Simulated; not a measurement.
The system is Ag2S.

```
Ag S
1.0
     0.00000    3.12399    3.12399
     3.12399    0.00000    3.12399
     3.12399    3.12399    0.00000
Ag S
2 1
Direct
  0.25000 0.25000 0.25000
  0.75000 0.75000 0.75000
  0.00000 0.00000 0.00000
```

The cell is a database's computed one.

Program: an electronic-structure code. Alike in all runs: task single point; potentials or basis built-in PAW; no spin polarisation; cell as given; k mesh 4 × 4 × 4; smearing fermi-dirac 0.05 eV; the mesh is coarse, so values aren't converged.

Question: Order these runs on this cell by their band gap on the k mesh, lowest first.
A. level r2SCAN0; cutoff (eV) 500
B. level r2SCAN50; cutoff (eV) 500
C. level PBE0; cutoff (eV) 420
D. level HF; cutoff (eV) 420

Answer: C (metal), A (0.64 eV), B (2.24 eV), D (6.12 eV).

Caveats: all runs use coarse meshes.

Time and hardware: 4 timed runs behind this (inputs of 3 atoms) took 17 to 21 s of wall time each, on one NVIDIA H100 GPU, with 2 threads of AMD EPYC 7R13 (Zen 3). The hosts were shared, so the times are rough. The program was a development build.
